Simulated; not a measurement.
Take a crystal in which Pd has been replaced by Ni on all its sites, with the cell rescaled by a rough guess (in some cases also distorted within its space group) and nothing relaxed:

```cif
data_structure
_symmetry_space_group_name_H-M 'P 1'
_symmetry_Int_Tables_number 1
_cell_length_a 4.0309
_cell_length_b 4.0309
_cell_length_c 5.4473
_cell_angle_alpha 90.000
_cell_angle_beta 90.000
_cell_angle_gamma 120.000
_cell_volume 76.65
loop_
_atom_site_label
_atom_site_type_symbol
_atom_site_fract_x
_atom_site_fract_y
_atom_site_fract_z
_atom_site_occupancy
Sb1 Sb 0.33333 0.66667 0.25000 1
Sb2 Sb 0.66667 0.33333 0.75000 1
Ni1 Ni 0.00000 0.00000 0.00000 1
Ni2 Ni 0.00000 0.00000 0.50000 1
```

Computed with DFT PBE, scalar-relativistic, plane waves, PAW.

Cutoff 420 eV; k points 12×12×8 on the computed 4-atom cell (Γ-centred); Gaussian smearing, width 0.10 eV; no spin polarisation.

Task: Will this cell want to expand or contract, and how hard?

Result: The pressure is -7.3 GPa (positive in compression), so the cell would contract.

Task: Is it a metal on this mesh?

Result: Yes, a band crosses the Fermi level.

Task: What is its energy against the elements in their standard states?

Result: -0.216 eV/atom at this unrelaxed geometry, with the elements in the same functional.

Spin-orbit coupling is left out, which matters for the bands of heavy elements.

Timing: 3 timed runs behind this took 6.9 to 18 s of wall time each, on one thread (processor not recorded). Of these: PBE single point, 6.9 s. The program was a development build.
